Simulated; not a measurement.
## Br: the effect of target pressure

The system is Br.

```
Br
1.0
     3.36325   -2.32255    0.00000
     3.36325    2.32255    0.00000
     0.00000    0.00000    8.70230
Br
4
Direct
  0.36510 0.63490 0.39010
  0.13490 0.86510 0.89010
  0.63490 0.36510 0.60990
  0.86510 0.13490 0.10990
```

Alike in all runs:

* Program: an electronic-structure code
* Task: relaxation of cell and atoms
* Functional: PBE
* Potentials or basis: built-in PAW
* Cutoff: 420 eV (not typed: the program's choice for these potentials)
* k mesh: 7 × 7 × 3
* Occupations: fermi-dirac, width 0.05 eV
* Spin: no spin polarisation

Each run relaxes the cell or the atoms first.

Question: One run gave: relaxed volume 20.60 Å³/atom; gap on the mesh 0.77 eV. Which target pressure did it use?
A. 2 GPa
B. 20 GPa
C. 5 GPa
D. 10 GPa
E. 30 GPa

Answer: B.

```tsv
target pressure	relaxed volume (Å³/atom)	gap on the mesh (eV)
0 GPa	40.19	1.37
2 GPa	29.87	1.30
5 GPa	26.36	1.19
10 GPa	23.51	1.05
20 GPa	20.60	0.77
30 GPa	18.90	0.52
```

Caveats: odd divisions of the mesh miss points on the zone boundary, where band edges often lie, so the gap on the mesh can be too wide; the plane-wave basis is chosen anew once the cell has moved, so the energies of steps on either side of that aren't comparable; the volume moved by over 15 % (some runs).

A k mesh can miss the band edges.

Timing: 6 timed runs behind this (PBE cell relaxation; inputs of 4 atoms) took 25 to 54 s of wall time each (median 30 s), on 2 threads of Arm Neoverse V1. Launch command: `dft run input.yaml --threads 2 --pin off --max-ram 5632MiB --backend cpu --events-out ev --progress --plain --runs-dir out`. The hosts were shared, and the program was a development build.
